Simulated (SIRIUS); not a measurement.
# TiRh (Pm-3m) in SIRIUS: equation of state, part 4 of 4

SIRIUS 7.12.0. The steps go on from the part before.

## 7. Equation of state, PBEsol, 16.02 Å³/atom (volume scaled by 1.06)

File sirius.json:

```json
{
  "control": {
    "processing_unit": "cpu",
    "std_evp_solver_name": "lapack",
    "gen_evp_solver_name": "lapack",
    "verbosity": 2,
    "print_forces": false,
    "ortho_rf": true,
    "use_second_variation": true,
    "rmt_max": 3.0,
    "num_bands_to_print": 24,
    "save_wf": true
  },
  "parameters": {
    "electronic_structure_method": "full_potential_lapwlo",
    "xc_functionals": ["XC_GGA_X_PBE_SOL", "XC_GGA_C_PBE_SOL"],
    "core_relativity": "dirac",
    "valence_relativity": "iora",
    "num_fv_states": 26,
    "smearing": "fermi_dirac",
    "smearing_width": 0.0018374661,
    "pw_cutoff": 20,
    "gk_cutoff": 3.7,
    "lmax_apw": 11,
    "lmax_rho": 8,
    "lmax_pot": 8,
    "num_mag_dims": 0,
    "auto_rmt": 0,
    "ngridk": [9, 9, 9],
    "shiftk": [0, 0, 0],
    "num_dft_iter": 80,
    "energy_tol": 1e-07,
    "density_tol": 1e-05,
    "use_symmetry": true
  },
  "settings": {"tol_ne": 1e-10},
  "iterative_solver": {"type": "exact"},
  "mixer": {"type": "anderson", "beta": 0.5, "max_history": 8},
  "unit_cell": {
    "lattice_vectors": [[6.0023369075, 0.0, 0.0], [0.0, 6.0023369075, 0.0], [0.0, 0.0, 6.0023369075]],
    "atom_types": ["Rh", "Ti"],
    "atom_files": {"Rh": "Rh.json", "Ti": "Ti.json"},
    "atoms": {"Rh": [[0.0, 0.0, 0.0]], "Ti": [[0.5, 0.5, 0.5]]}
  }
}
```

File Rh.json:

```json
{
  "name": "rhodium",
  "symbol": "Rh",
  "number": 45,
  "mass": 102.9055,
  "rmin": 1e-06,
  "rmt": 2.53,
  "nrmt": 800,
  "rinf": 15.89,
  "core": "1s2s2p3s3p3d",
  "valence": [
    {"basis": [{"enu": 0.12, "dme": 0, "n": 0, "auto": 0}, {"enu": 0.12, "dme": 1, "n": 0, "auto": 0}]},
    {"l": 0, "n": 1, "basis": [{"enu": 0.22, "dme": 0, "n": 0, "auto": 0}]},
    {"l": 1, "n": 2, "basis": [{"enu": 0.22, "dme": 0, "n": 0, "auto": 0}]},
    {"l": 2, "n": 3, "basis": [{"enu": 0.22, "dme": 0, "n": 0, "auto": 0}]},
    {"l": 3, "n": 4, "basis": [{"enu": 0.22, "dme": 0, "n": 0, "auto": 0}]}
  ],
  "lo": [
    {"l": 0, "basis": [{"enu": 0.22, "dme": 0, "n": 0, "auto": 0}, {"enu": 0.22, "dme": 1, "n": 0, "auto": 0}]},
    {
      "l": 0,
      "basis": [{"enu": -2.6364, "dme": 0, "n": 4, "auto": 1}, {"enu": -2.6364, "dme": 1, "n": 4, "auto": 1}]
    },
    {
      "l": 0,
      "basis": [{"enu": -2.6364, "dme": 1, "n": 4, "auto": 1}, {"enu": 0.22, "dme": 0, "n": 0, "auto": 0}]
    },
    {"l": 0, "basis": [{"enu": 0.22, "dme": 0, "n": 0, "auto": 0}, {"enu": 2.7196, "dme": 0, "n": 0, "auto": 0}]},
    {"l": 1, "basis": [{"enu": 0.22, "dme": 0, "n": 0, "auto": 0}, {"enu": 0.22, "dme": 1, "n": 0, "auto": 0}]},
    {
      "l": 1,
      "basis": [{"enu": -1.4662, "dme": 0, "n": 4, "auto": 1}, {"enu": -1.4662, "dme": 1, "n": 4, "auto": 1}]
    },
    {
      "l": 1,
      "basis": [{"enu": -1.4662, "dme": 1, "n": 4, "auto": 1}, {"enu": 0.22, "dme": 0, "n": 0, "auto": 0}]
    },
    {"l": 1, "basis": [{"enu": 0.22, "dme": 0, "n": 0, "auto": 0}, {"enu": 3.0946, "dme": 0, "n": 0, "auto": 0}]},
    {"l": 2, "basis": [{"enu": 0.22, "dme": 0, "n": 0, "auto": 0}, {"enu": 0.22, "dme": 1, "n": 0, "auto": 0}]},
    {"l": 2, "basis": [{"enu": 0.22, "dme": 1, "n": 0, "auto": 0}, {"enu": 0.22, "dme": 2, "n": 0, "auto": 0}]},
    {"l": 2, "basis": [{"enu": 0.22, "dme": 0, "n": 0, "auto": 0}, {"enu": 2.6572, "dme": 0, "n": 0, "auto": 0}]},
    {"l": 3, "basis": [{"enu": 0.22, "dme": 0, "n": 0, "auto": 0}, {"enu": 0.22, "dme": 1, "n": 0, "auto": 0}]},
    {"l": 3, "basis": [{"enu": 0.22, "dme": 0, "n": 0, "auto": 0}, {"enu": 2.9384, "dme": 0, "n": 0, "auto": 0}]}
  ],
  "free_atom": [... radial grid and density of the free atom, the start of the SCF ...]
}
```

File Ti.json:

```json
{
  "name": "titanium",
  "symbol": "Ti",
  "number": 22,
  "mass": 47.867,
  "rmin": 1e-06,
  "rmt": 2.38,
  "nrmt": 800,
  "rinf": 17.51,
  "core": "1s2s2p",
  "valence": [
    {"basis": [{"enu": 0.12, "dme": 0, "n": 0, "auto": 0}, {"enu": 0.12, "dme": 1, "n": 0, "auto": 0}]},
    {"l": 0, "n": 1, "basis": [{"enu": 0.22, "dme": 0, "n": 0, "auto": 0}]},
    {"l": 1, "n": 2, "basis": [{"enu": 0.22, "dme": 0, "n": 0, "auto": 0}]},
    {"l": 2, "n": 3, "basis": [{"enu": 0.22, "dme": 0, "n": 0, "auto": 0}]},
    {"l": 3, "n": 4, "basis": [{"enu": 0.22, "dme": 0, "n": 0, "auto": 0}]}
  ],
  "lo": [
    {"l": 0, "basis": [{"enu": 0.22, "dme": 0, "n": 0, "auto": 0}, {"enu": 0.22, "dme": 1, "n": 0, "auto": 0}]},
    {
      "l": 0,
      "basis": [{"enu": -1.9003, "dme": 0, "n": 3, "auto": 1}, {"enu": -1.9003, "dme": 1, "n": 3, "auto": 1}]
    },
    {
      "l": 0,
      "basis": [{"enu": -1.9003, "dme": 1, "n": 3, "auto": 1}, {"enu": 0.22, "dme": 0, "n": 0, "auto": 0}]
    },
    {"l": 0, "basis": [{"enu": 0.22, "dme": 0, "n": 0, "auto": 0}, {"enu": 3.0447, "dme": 0, "n": 0, "auto": 0}]},
    {"l": 1, "basis": [{"enu": 0.22, "dme": 0, "n": 0, "auto": 0}, {"enu": 0.22, "dme": 1, "n": 0, "auto": 0}]},
    {
      "l": 1,
      "basis": [{"enu": -1.0403, "dme": 0, "n": 3, "auto": 1}, {"enu": -1.0403, "dme": 1, "n": 3, "auto": 1}]
    },
    {
      "l": 1,
      "basis": [{"enu": -1.0403, "dme": 1, "n": 3, "auto": 1}, {"enu": 0.22, "dme": 0, "n": 0, "auto": 0}]
    },
    {"l": 1, "basis": [{"enu": 0.22, "dme": 0, "n": 0, "auto": 0}, {"enu": 3.4684, "dme": 0, "n": 0, "auto": 0}]},
    {"l": 2, "basis": [{"enu": 0.22, "dme": 0, "n": 0, "auto": 0}, {"enu": 0.22, "dme": 1, "n": 0, "auto": 0}]},
    {"l": 2, "basis": [{"enu": 0.22, "dme": 1, "n": 0, "auto": 0}, {"enu": 0.22, "dme": 2, "n": 0, "auto": 0}]},
    {"l": 2, "basis": [{"enu": 0.22, "dme": 0, "n": 0, "auto": 0}, {"enu": 2.974, "dme": 0, "n": 0, "auto": 0}]},
    {"l": 3, "basis": [{"enu": 0.22, "dme": 0, "n": 0, "auto": 0}, {"enu": 0.22, "dme": 1, "n": 0, "auto": 0}]},
    {"l": 3, "basis": [{"enu": 0.22, "dme": 0, "n": 0, "auto": 0}, {"enu": 3.2918, "dme": 0, "n": 0, "auto": 0}]}
  ],
  "free_atom": [... radial grid and density of the free atom, the start of the SCF ...]
}
```

File sirius_start.json:

```json
{
  "control": {
    "processing_unit": "cpu",
    "std_evp_solver_name": "lapack",
    "gen_evp_solver_name": "lapack",
    "verbosity": 1,
    "print_forces": false,
    "ortho_rf": true,
    "use_second_variation": true,
    "rmt_max": 3.0,
    "num_bands_to_print": 24,
    "save_wf": false
  },
  "parameters": {
    "electronic_structure_method": "full_potential_lapwlo",
    "xc_functionals": ["XC_LDA_X", "XC_LDA_C_PW"],
    "core_relativity": "dirac",
    "valence_relativity": "iora",
    "num_fv_states": 26,
    "smearing": "fermi_dirac",
    "smearing_width": 0.0055123983,
    "pw_cutoff": 20,
    "gk_cutoff": 2.96,
    "lmax_apw": 11,
    "lmax_rho": 8,
    "lmax_pot": 8,
    "num_mag_dims": 0,
    "auto_rmt": 0,
    "ngridk": [4, 4, 4],
    "shiftk": [0, 0, 0],
    "num_dft_iter": 30,
    "energy_tol": 0.01,
    "density_tol": 0.05,
    "use_symmetry": true
  },
  "settings": {"tol_ne": 1e-10},
  "iterative_solver": {"type": "exact"},
  "mixer": {"type": "anderson", "beta": 0.5, "max_history": 8},
  "unit_cell": {
    "lattice_vectors": [[6.0023369075, 0.0, 0.0], [0.0, 6.0023369075, 0.0], [0.0, 0.0, 6.0023369075]],
    "atom_types": ["Rh", "Ti"],
    "atom_files": {"Rh": "Rh.json", "Ti": "Ti.json"},
    "atoms": {"Rh": [[0.0, 0.0, 0.0]], "Ti": [[0.5, 0.5, 0.5]]}
  }
}
```

Launch:

```sh
> OMP_NUM_THREADS=1 sirius.scf --input=sirius_start.json --output=start.json
> OMP_NUM_THREADS=1 sirius.scf --input=sirius.json --output=output.json --task=1
```

Run time: 69 s. Hardware: 1 thread of Arm Neoverse V1, shared host; peak memory 0.44 GiB.

Results (log left out):

```
Free energy                                       : -153358.7900 eV
Band gap on the k mesh                            : none (metal or under the smearing width)
All electrons inside the program's atomic spheres : Rh 43.91; Ti 20.23 (radii Rh 2.53, Ti 2.38 bohr)
```

## 8. Equation of state, PBEsol

This step only gathers the single runs of the series.

Results:

```yaml
Equilibrium_volume: 14.48 Å³/atom
Bulk_modulus: 205 GPa
Pressure_derivative_of_the_bulk_modulus: "4.1 (rough: it moves with the points fitted)"
```

Energy against volume, from the lowest point:
| volume (Å³/atom) | energy (meV/atom) |
| --- | --- |
| 14.209 | 3.44 |
| 14.511 | 0.00 |
| 14.813 | 4.80 |
| 15.116 | 16.57 |
| 15.418 | 34.77 |
| 15.720 | 58.93 |
| 16.023 | 88.23 |
